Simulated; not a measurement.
A plane-wave DFT run (scalar-relativistic PAW potentials unless the input names others): input and command.

```yaml
crystal:
  lattice:
    - [3.3583698931, 0.0, 0.0]
    - [0.0, 3.1207493818, 0.0]
    - [0.0, 0.0, 4.3961936272]
  atoms:
    - { symbol: Al, position: [0.5, 0.5, 0.4978461517] }
    - { symbol: Ga, position: [0.0, 0.0, -0.0025433526] }
    - { symbol: "N", position: [0.5, 0.0, 0.7398054224] }
    - { symbol: "N", position: [0.0, 0.5, 0.2648917786] }
basis:
  ecutwfc: 420
kpoints:
  mp_grid: { grid: [8, 8, 6], shift: [0.5, 0.5, 0.5] }
hamiltonian:
  xc: pbe
  dispersion: d4
scf:
  occupations: { method: gaussian, width: 0.02 }
  convergence: { dr2_threshold: 1.0e-05 }
output:
  forces: true
  eigenvalues: true
  stress: true
relax:
  adjacent_minimum: "off"
  f_tol: 0.008
  max_steps: 40
  cell: { stress_tol: 0.015, fix: [a, angles] }
```

```bash
dft run input.yaml --threads 1 --pin off --max-ram 2560MiB --backend cpu --events-out ev --progress --plain --runs-dir out
```

Abridged log:
```
Warning: scf.convergence.dr2_threshold = 1e-5 eV is looser than this run's default, which is 1e-7 eV or tighter. The error in the forces grows as the threshold's square root, so leave the key out unless less accurate forces are enough
Warning: relax.cell: scf.convergence.dr2_threshold = 1e-5 eV is looser than the 3.6e-11 eV advised for a relaxation that steers and ends on the stress (1e-10 eV for each atom of the cell: 4, times the square of relax.cell.stress_tol = 0.015 GPa over its default 0.05). ...
The last accepted step is kept in <dir> (removed where the run ends without a failure and the disk answers)
Pseudopotentials: kind: paw
Pseudopotential: Al, paw, valence charge 3, recommended cutoff 420 eV (normal)
Pseudopotential: Ga, paw, valence charge 13, recommended cutoff 420 eV (normal)
Pseudopotential: N, paw, valence charge 5, recommended cutoff 420 eV (normal)
Functional definition: PBE
Crystal: 4 atoms, lattice volume = 46.075 Å³
Basis set: ecut = 420 eV, 907 PW (Γ), exchange–correlation on 48×48×60 points (8 copies of the dense FFT grid, shifted against one another)
Bands: 17, of which v1, the nominal top of the filled ones, is band 13 counted from 1 (12 counted from 0)
Symmetry: 4 space group operations
Space group: Pmm2 (ITA 25), of the structure as read, at distance tolerance 3.6e-5 Å
k-points: 48 of 384 (time reversal used)
Initial density: superposition of atomic densities (neutral atoms: chi_scale 0, normalization atom), corrected by the library's trained network
Initial wavefunctions: pseudopotential atomic-orbital guess
Functional: x = pbe(κ = 0.804, μ = 0.21951497), c = pbe(β = 0.06672455)
SCF iter   1: F=—  HF=-5093.295674 eV  |F-HF|=—  |Δ(HF+E_count)|=         —  Δρ=1.17e-3  dr2=4.23e-4  ethr=1.77e-3  ⟨swp⟩=5.9  Hψ=4223  notcnv=0
SCF iter   2: F=—  HF=-5093.296264 eV  |F-HF|=—  |Δ(HF+E_count)|=   5.90e-4  Δρ=5.48e-4  dr2=5.51e-5  ethr=1.63e-6  ⟨swp⟩=2.1  Hψ=1879  notcnv=0
SCF iter   3: F=-5093.296342 eV  HF=-5093.296337 eV  |F-HF|=4.69e-6  |Δ(HF+E_count)|=   7.32e-5  Δρ=1.28e-4  dr2=4.50e-6  ethr=2.12e-7  ⟨swp⟩=2.8  Hψ=1435  notcnv=0
SCF iter   4: F=-5093.296344 eV  HF=-5093.296344 eV  |F-HF|=5.79e-7  |Δ(HF+E_count)|=   6.42e-6  Δρ=3.77e-5  dr2=1.81e-7  ethr=1.73e-8  ⟨swp⟩=2.0  Hψ=1430  notcnv=0
SCF iter   5: F=-5093.296345 eV  HF=-5093.296345 eV  |F-HF|=2.29e-8  |Δ(HF+E_count)|=   6.55e-7  Δρ=1.59e-5  dr2=4.66e-8  ethr=6.98e-10  ⟨swp⟩=2.0  Hψ=1440  notcnv=0
SCF iter   6: F=-5093.296345 eV  HF=-5093.296345 eV  |F-HF|=1.92e-9  |Δ(HF+E_count)|=   5.50e-8  Δρ=2.40e-6  dr2=1.28e-9  ethr=1.79e-10  ⟨swp⟩=1.0  Hψ=2413  notcnv=0
SCF 1 converged in 6 iterations: F = -5093.296345 eV  dr2 = 1.28e-9
relax step   1: F+E_penalty+E_count = -5093.29634463 eV  Δ(F+E_penalty+E_count) = +0.000e0 eV  max|allowed force component| = 2.519e-1 eV/Å  Δτ_max = 0.0000 Å  P = -9.054 GPa  Ω = 46.075 Å³  fix = [a, alpha, beta, gamma]  reactions: a -22.169 GPa (6 SCF iters, accepted)
Crystal: 4 atoms, lattice volume = 45.424 Å³
Basis set: ecut = 420 eV, 879 PW (Γ), exchange–correlation on 48×48×60 points (8 copies of the dense FFT grid, shifted against one another)
Initial density: handed on by an earlier stage of this run
Initial wavefunctions: those handed on with the density
SCF iter   1: F=—  HF=-5093.335622 eV  |F-HF|=—  |Δ(HF+E_count)|=         —  Δρ=3.70e-3  dr2=5.89e-3  ethr=2.21e-5  ⟨swp⟩=1.8  Hψ=5380  notcnv=0
SCF iter   2: F=—  HF=-5093.334637 eV  |F-HF|=—  |Δ(HF+E_count)|=   9.85e-4  Δρ=1.34e-3  dr2=6.04e-4  ethr=2.21e-5  ⟨swp⟩=2.1  Hψ=1278  notcnv=0
   ...
SCF iter   5: F=-5093.342759 eV  HF=-5093.342759 eV  |F-HF|=6.08e-10  |Δ(HF+E_count)|=  2.78e-10  Δρ=1.22e-6  dr2=3.74e-10  ethr=7.96e-12  ⟨swp⟩=2.0  Hψ=1439  notcnv=0
SCF iter   6: F=-5093.342759 eV  HF=-5093.342759 eV  |F-HF|=4.64e-11  |Δ(HF+E_count)|=  1.38e-10  Δρ=3.84e-7  dr2=3.56e-11  ethr=1.44e-12  ⟨swp⟩=1.0  Hψ=2421  notcnv=0
SCF 8 converged in 6 iterations: F = -5093.342759 eV  dr2 = 3.56e-11
relax step   8: F+E_penalty+E_count = -5093.34275934 eV  Δ(F+E_penalty+E_count) = -1.525e-4 eV  max|allowed force component| = 2.185e-3 eV/Å  Δτ_max = 0.0003 Å  P = -5.666 GPa  Ω = 44.836 Å³  energy of the carried Pulay correction = +1.077e-4 eV  fix = [a, alpha, beta, gamma]  reactions: a -16.995 GPa (6 SCF iters, accepted)
SCF iter   1: F=—  HF=-5093.342606 eV  |F-HF|=—  |Δ(HF+E_count)|=         —  Δρ=7.77e-6  dr2=3.50e-9  ethr=4.16e-8  ⟨swp⟩=3.0  Hψ=6624  notcnv=0
SCF iter   2: F=-5093.342675 eV  HF=-5093.342675 eV  |F-HF|=5.12e-9  |Δ(HF+E_count)|=   6.91e-5  Δρ=4.08e-6  dr2=9.72e-10  ethr=1.35e-11  ⟨swp⟩=2.6  Hψ=1562  notcnv=0
SCF iter   3: F=-5093.342675 eV  HF=-5093.342675 eV  |F-HF|=9.84e-10  |Δ(HF+E_count)|=   4.34e-9  Δρ=1.71e-6  dr2=1.37e-10  ethr=3.74e-12  ⟨swp⟩=2.4  Hψ=1239  notcnv=0
SCF iter   4: F=-5093.342675 eV  HF=-5093.342675 eV  |F-HF|=1.82e-11  |Δ(HF+E_count)|=   1.03e-9  Δρ=1.88e-7  dr2=8.58e-12  ethr=1.00e-12  ⟨swp⟩=2.0  Hψ=1438  notcnv=0
SCF iter   5: F=-5093.342675 eV  HF=-5093.342675 eV  |F-HF|=0.00e0  |Δ(HF+E_count)|=  8.19e-12  Δρ=5.44e-8  dr2=6.79e-13  ethr=1.00e-12  ⟨swp⟩=1.0  Hψ=816  notcnv=0
SCF iter   6: F=-5093.342675 eV  HF=-5093.342675 eV  |F-HF|=1.82e-12  |Δ(HF+E_count)|=  9.09e-13  Δρ=1.45e-8  dr2=3.51e-14  ethr=1.00e-12  ⟨swp⟩=1.0  Hψ=1824  notcnv=0
SCF 9 converged in 6 iterations: F = -5093.342675 eV  dr2 = 3.51e-14
SCF converged after 6 iterations
Free energy (F): -5093.342675 eV
Harris-Foulkes:  -5093.342675 eV  (|F-HF|=1.82e-12)
Internal energy: -5093.342675 eV  (E = F + TS)
E sigma→0 (E₀):  -5093.342675 eV
Fermi energy:    9.616623 eV
  E_disp       = -1.377686  (pairwise vdW)
--- Forces (eV/Å), atoms counted from 1 ---
  atom   1  Al     0.00000000     0.00000000    -0.00164327
  atom   2  Ga     0.00000000     0.00000000     0.00214265
  atom   3  N      0.00000000     0.00000000    -0.00078884
  atom   4  N      0.00000000     0.00000000     0.00028965
--- Stress (GPa, compression-positive) ---
      -16.996040       0.000000       0.000000
        0.000000      -0.005036       0.000000
        0.000000       0.000000      -0.004928
  P = ⅓ Tr σ = -5.6687 GPa (-56.687 kbar)
--- Relaxed structure (7 steps of the walk, 7 accepted, 2 SCFs on fresh bases) ---
  F+E_penalty+E_count = -5093.34267488 eV   max|allowed force component| = 2.143e-3 eV/Å   (the final SCF, on the basis selected at the relaxed cell)
  cell:  # Å, volume = 44.8356 Å³
    - [3.3583698931, 0.0, 0.0]
    - [0.0, 3.17008125, 0.0]
    - [0.0, 0.0, 4.21137627]
  atoms:
    - { symbol: Al, position: [0.49999999, 0.49999999, 0.49590197] }
    - { symbol: Ga, position: [0.0, 0.0, -0.00467405] }
    - { symbol: N, position: [0.49999999, 0.0, 0.74121800] }
    - { symbol: N, position: [0.0, 0.49999999, 0.26755407] }
```

Apart from outputs and empty bands, the input differs from a reference run on usual settings in hamiltonian.dispersion: not typed → "d4"; scf.convergence.dr2_threshold: not typed → 1e-05; kpoints.mp_grid.shift: not typed → [0.5, 0.5, 0.5]. The reference, at the same start, ended its own course with a relaxed volume of 11.50 Å³/atom, pressure -4.93 GPa, largest force 0.000 eV/Å, gap on the mesh 2.30 eV. This run converged in 54 SCF iterations over all its steps (reference: 56) with an energy at zero smearing 340 meV/atom below the reference's (the Hamiltonian itself differs), a relaxed volume of 11.21 Å³/atom, pressure -5.67 GPa, largest force 0.002 eV/Å, gap on the mesh 3.10 eV.

The SCF went on to a residual of 3.5e-14 eV, far under the typed threshold, which therefore didn't bind.

It took 23 s on 1 thread of Intel(R) Xeon(R) 6975P-C (Granite Rapids), with other jobs on the host, peak memory 0.38 GiB.